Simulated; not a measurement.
Crystal: NbRu3.

```
Ru Nb
1.0
     3.88511    0.00000    0.00000
     0.00000    3.88511    0.00000
     0.00000    0.00000    3.88511
Ru Nb
3 1
Direct
  0.50000 0.00000 0.50000
  0.50000 0.50000 0.00000
  0.00000 0.50000 0.50000
  0.00000 0.00000 0.00000
```

The cell comes from a database or a generator and needn't be the stable form of this composition.

Base run:

```yaml
Program: an electronic-structure code
Functional: PBEsol
Potentials_or_basis: all-electron LAPW, scalar-relativistic
Cutoff: 241 eV
Density_cutoff: 965 eV
Basis_error_allowed: 0.002 eV/atom
k_mesh: 7 × 7 × 7
Occupations: fermi-dirac, width 0.05 eV
Spin: no spin polarisation
```

Its results: pressure -7.3 GPa.

Q: The run is repeated on the same cell with these changes: functional from PBEsol to LDA. What comes out?

A: Pressure -12.6 GPa.

LDA binds more tightly than PBEsol, so the same cell stands under less pressure.

Not every run made on this cell is shown here.

Wall times with 4 atoms in the input: LDA band structure, 21 s; PBEsol band structure, 21 s. They ran on 2 threads of Arm Neoverse V2. The times give a sense of scale, and aren't a controlled comparison. The hosts were shared, so the times are rough. The program was a development build.
